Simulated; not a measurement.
## ²⁵Mg nuclear quadrupole resonance in CaMg3Si4O12

Cell: a computed structure from the Materials Project (it need not be an observed phase).

Space group C2 (No. 5); a = 9.8788, b = 8.9953, c = 5.3168 Å, β = 107.73°.

```csv
site,Wyckoff,site symmetry,x,y,z
Ca,2b,2,0.5000,0.7997,0.5000
Mg2,2b,2,0.5000,0.4066,0.5000
Mg3,2a,2,0.5000,0.5954,0.0000
Mg4,2a,2,0.5000,0.2456,0.0000
Si5,4c,1,0.2918,0.0914,0.5003
Si7,4c,1,0.7106,0.9061,0.0073
O9,4c,1,0.1190,0.0904,0.3981
O11,4c,1,0.8840,0.9079,0.1054
O13,4c,1,0.3761,0.2437,0.6103
O15,4c,1,0.6367,0.7474,0.9233
O17,4c,1,0.3506,0.0143,0.2642
O19,4c,1,0.6498,0.9753,0.2422
```

One atom of each set is listed; the run and its k-mesh use a cell of 20 atoms with edges of 6.68, 6.68, 5.32 Å.

Level of theory: DFT, PBE, plane waves and PAW, scalar-relativistic, 420 eV cutoff, Γ-centred 3×3×4 k-points, Fermi–Dirac smearing 0.02 eV.

²⁵Mg: I = 5/2, Q = 199.4 mb (year-2017 value). Static lattice, zero field.

(1) Predict the zero-field ²⁵Mg lines of each site.

Results:

(1) For I = 5/2 and η = 0 the lines are 3|C_Q|/20 and twice that; η pulls their ratio below 2.

| site | atoms | V_zz (10²¹ V/m²) | C_Q (MHz) | η | line frequencies (MHz) |
| --- | --- | --- | --- | --- | --- |
| Mg2 | 1 | -0.83 | -4.00 | 0.59 | 0.793, 1.13 |
| Mg3 | 1 | -0.51 | -2.44 | 0.14 | 0.374, 0.728 |
| Mg4 | 1 | -2.66 | -12.8 | 0.31 | 2.11, 3.77 |

The run behind this (20 atoms in its input) needed 17 s of wall time on one thread of AMD EPYC 9R45 (Zen 5). Command: `dft run input.yaml --threads 1 --pin off --max-ram 2560MiB --backend cpu --events-out ev --progress --plain --runs-dir out`. The host was shared, and the program was a development build.
